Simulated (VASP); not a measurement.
## CsH: equation of state with PBE

The system is CsH.

```
CELL_PARAMETERS angstrom
0.00000 3.18800 3.18800
3.18800 0.00000 3.18800
3.18800 3.18800 0.00000
ATOMIC_POSITIONS crystal
Cs 0.00000 0.00000 0.00000
H 0.50000 0.50000 0.50000
```

```json
{
 "Program": "VASP 6.6.1",
 "Task": "equation of state",
 "Functional": "PBE",
 "Potentials or basis": "VASP PAW PBE potentials, release 64 (Cs_sv, H)",
 "Cutoff": "520 eV",
 "k mesh": "7 × 7 × 7",
 "Occupations": "fermi-dirac, width 0.05 eV",
 "Spin": "no spin polarisation"
}
```

```
Equilibrium volume                      : 33.47 Å³/atom
Bulk modulus                            : 9.1 GPa
Pressure derivative of the bulk modulus : 3.8
```

Energy against volume, from the lowest point:
```csv
volume (Å³/atom),energy (meV/atom)
30.457,8.91
31.105,5.29
31.753,2.69
32.401,0.98
33.049,0.12
33.697,0.00
34.345,0.58
```

All runs of the series together: 4 min on 1 thread of AMD EPYC 7R43 64-Core Processor (Zen 3), with other jobs on the host.

The run has no spin-orbit coupling, so splittings on Cs are missing. PBE usually gives volumes a little too large and moduli too small.
